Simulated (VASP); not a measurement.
Crystal: LiBr.

```
CELL_PARAMETERS angstrom
0.00000 2.75065 2.75065
2.75065 0.00000 2.75065
2.75065 2.75065 0.00000
ATOMIC_POSITIONS crystal
Br 0.50000 0.50000 0.50000
Li 0.00000 0.00000 0.00000
```

Base run:

- Program: VASP 6.6.1
- Functional: HSE03
- Potentials or basis: VASP PAW PBE potentials, release 64 (Br, Li_sv)
- Cutoff: 520 eV
- k mesh: 6 × 6 × 6
- Occupations: gaussian, width 0.02 eV
- Spin: no spin polarisation

Its results: band gap on the k mesh 5.93 eV, direct.

Task: The run is repeated on the same cell with these changes: functional from HSE03 to HSE06. What comes out?

Result: Band gap on the k mesh 6.18 eV, direct.

Of two timed runs behind this (inputs of 2 atoms), the shorter needed 6.2 min of wall time and the longer 6.3 min, on 4 MPI ranks of AMD EPYC 9R45 (Zen 5). The hosts were shared with other jobs.
